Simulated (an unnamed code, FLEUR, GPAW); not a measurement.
**One calculation of RbAu, 3 ways**

```
CELL_PARAMETERS angstrom
4.09800 0.00000 0.00000
0.00000 4.09800 0.00000
0.00000 0.00000 4.09800
ATOMIC_POSITIONS crystal
Au 0.00000 0.00000 0.00000
Rb 0.50000 0.50000 0.50000
```

Alike in all runs: task band structure; functional LDA; k mesh 7 × 7 × 7; occupations fermi-dirac, width 0.05 eV; no spin polarisation; no spin-orbit coupling. LDA stands for any of its common fits. Pressure is positive in compression and, in plane waves, holds the error of the finite cutoff. Gaps are the smaller of the mesh's and the band path's.

| program and potentials | plane-wave cutoff (eV) | notes | band gap (eV) | pressure (GPa) |
| --- | --- | --- | --- | --- |
| unnamed code, all-electron LAPW, scalar-relativistic | - | - | ? | ? |
| FLEUR, all-electron, FLAPW | - | - | 0.15 | - |
| GPAW, the program's PAW data sets (release 1.2.1) made for this functional | 600 | - | 0.10 | -2.23 |

Question: Estimate from the other rows what the run with the unnamed code, all-electron LAPW, scalar-relativistic gave.

Answer: Band gap 0.14 eV; pressure -2.30 GPa. The other rows, which needn't bracket it: band gap 0.10 to 0.15; pressure -2.23.

Time and hardware: 3 timed runs behind this (inputs of 2 atoms) took 17 to 52 s of wall time each, on one thread of various Arm Neoverse and Intel Xeon processors. The hosts were shared, so the times are rough. The unnamed code was a development build.
